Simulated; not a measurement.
# YHSe (P-6m2): zero-pressure volume and bulk modulus with LDA

One table from this session's results is given with a row withheld; the runs are named, their logs left out.

Program: an electronic-structure code. Level of theory: DFT LDA, scalar-relativistic, plane waves, PAW. These are calculated values, not measurements.

1 further run of the same task is left out (it didn't finish). Runs told in other sessions of the task aren't counted.

### The system as given

It takes space group P-6m2 (No. 187, hexagonal). The conventional cell has a = 3.841 Å, b = 3.841 Å, c = 3.916 Å, α = 90.00°, β = 90.00°, γ = 120.00°. H (site symmetry -6m2) is surrounded by 3 Y at 2.22 Å. Se (site symmetry -6m2) has 6 H at 2.96 Å and 6 Y at 2.96 Å in its first shell of neighbours. Around Y (site symmetry -6m2) lie 3 H at 2.22 Å and 6 Se at 2.96 Å.

As a file:

```cif
data_structure
_symmetry_space_group_name_H-M 'P 1'
_symmetry_Int_Tables_number 1
_cell_length_a 3.8409
_cell_length_b 3.8409
_cell_length_c 3.9156
_cell_angle_alpha 90.000
_cell_angle_beta 90.000
_cell_angle_gamma 120.000
_cell_volume 50.03
loop_
_atom_site_label
_atom_site_type_symbol
_atom_site_fract_x
_atom_site_fract_y
_atom_site_fract_z
_atom_site_occupancy
H1 H 0.33333 0.66667 0.00000 1
Se1 Se 0.66667 0.33333 0.50000 1
Y1 Y 0.00000 0.00000 0.00000 1
```

An earlier run at PBE left this cell at 16.675 Å³/atom and 0.17 GPa (8×8×6 mesh), mesh gap 1.55 eV.

The first run:

Contents of input.yaml:

```yaml
crystal:
  lattice:
    - [3.8409319348, 0.0, 0.0]
    - [-1.9204659674, 3.3263446297, 0.0]
    - [0.0, 0.0, 3.9155501706]
  atoms:
    - { symbol: H, position: [0.3333333333, 0.6666666667, 0.0] }
    - { symbol: Se, position: [0.6666666667, 0.3333333333, 0.5] }
    - { symbol: "Y", position: [0.0, 0.0, 0.0] }
basis:
  ecutwfc: 420
  ecutrho_ratio: 4
kpoints:
  mp_grid: { grid: [8, 8, 6] }
hamiltonian:
  xc: lda
scf:
  occupations: { method: gaussian, width: 0.05 }
output:
  forces: true
  stress: true
  eigenvalues: true
relax:
  f_tol: 0.02
  max_steps: 40
  cell: { stress_tol: 0.2, fix: [volume] }
```

Started as:

```bash
$ dft run input.yaml --threads 4 --pin off --max-ram 8192MiB --backend cpu --events-out ev --progress --plain --runs-dir out
```

Among the steps run: At the given cell; Stepping to 16.051 Å³/atom; Stepping to 15.603 Å³/atom; Volume × 0.98 of the new zero; Volume × 1.02 of the new zero; Volume × 0.96 of the new zero; Volume × 1.04 of the new zero.

One table of the session follows, with a row left open; its other results are not shown here.

It belongs to the step «Energy and pressure against volume». 

| volume (Å³/atom) | energy (meV/atom) | pressure (GPa) |
| --- | --- | --- |
| 14.978 | 8.00 | 4.28 |
| 15.291 | ? | ? |
| 15.603 | 0.00 | -0.02 |
| 15.915 | 1.85 | -1.85 |
| 16.227 | 7.11 | -3.51 |

**Question.** Estimate the row for volume (Å³/atom) = 15.291.

Worked estimate for «energy (meV/atom)». A straight line through the neighbours (14.978, 8.00) and (15.603, 0.00) gives 8.00 + (0.00 − 8.00) × (15.291 − 14.978) / (15.603 − 14.978) = 3.99; a parabola fitted to 3 rows on both sides gives 2.04.

The run gave: energy (meV/atom): 1.92; pressure (GPa): 2.02. In «energy (meV/atom)» the line misses by +2.07 and the parabola by +0.12.

Wall times with 3 atoms in the input, where recorded: LDA fixed-volume relaxation (7 runs), 2 to 4.1 s each; PBE fixed-volume relaxation, 2.2 s. They ran on 4 threads of Arm Neoverse V2. Each time covers all that its run computed. The hosts were shared, and the program was a development build.
